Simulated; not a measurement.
Crystal: ZrSeS.

```
Zr Se S
1.0
     3.75002    0.00000    0.00000
    -1.87501    3.24762    0.00000
     0.00000    0.00000    6.23482
Zr Se S
1 1 1
Direct
  0.00000 0.00000 0.01251
  0.66667 0.33333 0.75338
  0.33333 0.66667 0.23411
```

The cell comes from a database or a generator and needn't be the stable form of this composition.

Base run:

| Property | Result |
| --- | --- |
| Program | unnamed code |
| Functional | HSE06 |
| Potentials or basis | built-in PAW |
| Cutoff | 420 eV |
| Density cutoff | 1680 eV |
| k mesh | 6 × 6 × 4 |
| Occupations | fixed |
| Spin | no spin polarisation |

Its results: band gap on the k mesh 1.40 eV, indirect (least direct gap 2.07 eV); largest force 0.158 eV/Å.

**Question.** The run is repeated on the same cell with these changes: functional from HSE06 to PBE0; level from hse06 to pbe0. What comes out?

**Answer.** Band gap on the k mesh 2.05 eV, indirect (least direct gap 2.72 eV); largest force 0.158 eV/Å.

Caveats: the PAW data sets come from PBE, with cores solved anew for the run's functional, which leaves a small shift of forces and pressure.

Not every run made on this cell is shown here.

Wall-clock times with 3 atoms in the input: PBE0 band structure, 27 s; HSE06 band structure, 27 s. They ran on one NVIDIA H100 GPU, with 2 threads of AMD EPYC 7R13 (Zen 3). Each time covers all that its run computed. The hosts were shared, so the times are rough. The program was a development build.
